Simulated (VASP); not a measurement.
# PdS: relaxation of cell and atoms with PBEsol

Crystal: PdS.

```
Pd S
1.0
     6.40338    0.00000    0.00000
     0.00000    6.40338    0.00000
     0.00000    0.00000    6.57693
Pd S
8 8
Direct
  0.47107 0.25818 0.00000
  0.74182 0.47107 0.50000
  0.52893 0.74182 0.00000
  0.25818 0.52893 0.50000
  0.00000 0.00000 0.25000
  0.00000 0.00000 0.75000
  0.00000 0.50000 0.00000
  0.50000 0.00000 0.50000
  0.19450 0.30675 0.22789
  0.69325 0.19450 0.72789
  0.80550 0.69325 0.22789
  0.30675 0.80550 0.72789
  0.80550 0.69325 0.77211
  0.30675 0.80550 0.27211
  0.19450 0.30675 0.77211
  0.69325 0.19450 0.27211
```

```
Program                : VASP 6.6.1
Task                   : relaxation of cell and atoms
Functional             : PBEsol
Potentials or basis    : VASP PAW PBE potentials, release 64 (Pd, S)
Cutoff                 : 600 eV
k mesh                 : 6 × 6 × 6
Occupations            : methfessel-paxton, width 0.1 eV
Spin                   : no spin polarisation
Further INCAR settings : ALGO = Normal; EDIFF = 1e-07; IBRION = 2; EDIFFG = -0.005; NSW = 90; ISIF = 3
```

```
Relaxed volume                         : 16.85 Å³/atom
Relaxed cell                           : a = 6.402 Å, b = 6.402 Å, c = 6.576 Å, α = 90.00°, β = 90.00°, γ = 90.00°
Space group after relaxing (to 0.05 Å) : P4_2/m (No. 84)
Energy gained by relaxing              : 0.0 meV/atom
Ionic steps                            : 3
Pressure after relaxing                : 0.0 GPa
Largest force after relaxing           : 0.003 eV/Å
Band gap on the k mesh                 : none (metal or under the smearing width)
```

Forces on the atoms (eV/Å):
```
Pd  -0.003 -0.001  0.000
Pd   0.001 -0.003  0.000
Pd   0.003  0.001  0.000
Pd  -0.001  0.003  0.000
Pd   0.000  0.000  0.000
Pd   0.000  0.000  0.000
Pd   0.000  0.000  0.000
Pd   0.000  0.000  0.000
S    0.000  0.002  0.001
S   -0.002  0.000  0.001
S    0.000 -0.002  0.001
S    0.002  0.000  0.001
S    0.000 -0.002 -0.001
S    0.002  0.000 -0.001
S    0.000  0.002 -0.001
S   -0.002  0.000 -0.001
```

Final structure:
```xyz
16
Lattice="6.4025 0.0000 0.0000 0.0000 6.4025 0.0000 0.0000 0.0000 6.5762" Properties=species:S:1:pos:R:3 pbc="T T T"
Pd    3.0159    1.6530    0.0000
Pd    4.7495    3.0158    3.2881
Pd    3.3866    4.7495    0.0000
Pd    1.6530    3.3866    3.2881
Pd    0.0000    0.0000    1.6441
Pd    0.0000    0.0000    4.9322
Pd    0.0000    3.2012    0.0000
Pd    3.2012    0.0000    3.2881
S     1.2453    1.9640    1.4986
S     4.4384    1.2453    4.7867
S     5.1572    4.4384    1.4986
S     1.9640    5.1572    4.7867
S     5.1572    4.4384    5.0776
S     1.9640    5.1572    1.7895
S     1.2453    1.9640    5.0776
S     4.4384    1.2453    1.7895
```

Levels at points of the mesh, in eV from the Fermi level:
```csv
k point,band 62,band 63,band 64,band 65,band 66,band 67
"(0.00, 0.00, 0.00)",-0.13,-0.11,-0.11,0.04,2.33,2.46
"(0.50, 0.00, 0.00)",-0.22,-0.06,-0.04,1.31,1.49,1.87
"(0.50, 0.50, 0.00)",-0.48,-0.35,-0.35,1.18,1.24,1.52
"(0.00, 0.00, 0.50)",-0.31,0.03,0.03,1.08,1.08,1.95
"(0.50, 0.00, 0.50)",-0.52,-0.40,-0.20,0.71,1.24,1.79
"(0.50, 0.50, 0.50)",-0.49,-0.21,-0.21,0.63,0.63,0.97
```

It took 4.5 min on 8 MPI ranks on AMD EPYC 9R45 96-Core Processor (Zen 5), with other jobs on the host, peak memory 0.93 GiB a rank.

Caveat: the PAW data sets were made with another functional, which shifts forces and pressure a little.
